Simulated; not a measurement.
CsH: pressure against volume

CsH, Fm-3m, a = 6.102 Å. The program: LDA, PAW, 420 eV, Γ-centred 8×8×8 mesh on 2 atoms, Gaussian smearing 0.02 eV; no spin polarisation. Symmetry fixes shape and atoms, so the cell is only scaled; pressure is positive in compression.

| V (Å³/atom) | P (GPa) |
| --- | --- |
| 26.700 | 0.79 |
| 27.552 | 0.35 |
| 28.404 | -0.03 |
| 29.256 | -0.36 |
| 30.108 | ? |

Take V0 = 28.404 Å³/atom, count pressures from its P0 = -0.03 GPa, fit the third-order Birch–Murnaghan form to the other rows, and predict the missing pressure.

With the Eulerian strain f = ½[(V0/V)^(2/3) − 1] and y = (P − P0)/[3f(1 + 2f)^(5/2)], the form is the line y = B0 + 1.5 B0 (B0′ − 4) f. Rows (f, y): 0.02105, 11.71; 0.01026, 11.73; -0.00976, 11.84. Means f = 0.007183, y = 11.760; Σ(Δf)² = 0.0004888, ΣΔfΔy = -0.002141; the slope is their ratio. y = 11.79 − 4.380 f GPa, so B0 = 11.8 GPa and B0′ = 4 + 2 × (-4.380)/(3 × 11.79) = 3.75. At V = 30.108, f = -0.01905, y = 11.873 and P = -0.65 GPa. The run gave -0.65 GPa, the same to the digits shown. The form still works here, 33 % of the fitted range beyond its end.

Cost: 5 runs of about 0.13 core-minutes in all, on Arm Neoverse V1 (shared hosts).